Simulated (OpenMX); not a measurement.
## TlBr under changes of volume

One of the cells (31.522 Å³/atom); the others are scaled copies at fixed shape and fractional positions:

```
Tl Br
1.0
     3.98000    0.00000    0.00000
     0.00000    3.98000    0.00000
     0.00000    0.00000    3.98000
Tl Br
1 1
Direct
  0.00000 0.00000 0.00000
  0.50000 0.50000 0.50000
```

- Program: OpenMX 3.8.5
- Functional: PBE
- Potentials or basis: OpenMX 2013 PBE set, Tl8.0-s3p2d2, Br7.0-s3p2d1, fixed grid of 54 × 54 × 54 points
- k mesh: 7 × 7 × 7
- Occupations: fermi-dirac, width 0.05 eV
- Spin: no spin polarisation

| volume (Å³/atom) | energy over the lowest point (meV/atom) | gap on the mesh (eV) |
| --- | --- | --- |
| 29.631 | 42.27 | 2.18 |
| 30.262 | 29.34 | 2.21 |
| 30.892 | 19.22 | 2.23 |
| 31.522 | ? | ? |
| 32.153 | 5.94 | 2.29 |
| 32.783 | 2.15 | 2.31 |
| 33.414 | 0.00 | 2.34 |

Task: What does the run at 31.522 Å³/atom give?

Result: Energy over the lowest point 11.48 meV/atom; gap on the mesh 2.26 eV.

Worked out: A Birch-Murnaghan fit of order 3 (a polynomial in V^(-2/3)) to the other rows has its minimum at 34.13 Å³/atom, just outside them, with B0 = V·E''(V) = 16.0 GPa and B' = 7.0. It gives 11.52 meV/atom at 31.522 Å³/atom, against the run's 11.48. A straight line through the other rows of the gap, of slope 1.32 eV per unit of ln V (its deformation potential), gives 2.26 eV, against the run's 2.26.

Energies are extrapolated to zero smearing.

Caveats: the basis has few d functions beyond the semicore shells, which can make volumes several per cent too large; spin-orbit coupling is left out, which as a rule narrows the gap of such compounds by several tenths of an eV; an odd mesh through Γ misses points on the zone boundary, where band edges often lie; the basis of atomic orbitals isn't converged, which shifts pressures, moduli and gaps.

Cost: 7 timed runs behind this (PBE single point; inputs of 2 atoms) took 62 to 83 s of wall time each (median 69 s), on one thread of Arm Neoverse V1. Launch command: `openmx TlBr.dat -nt 1 > TlBr.std`. The hosts were shared with other jobs.
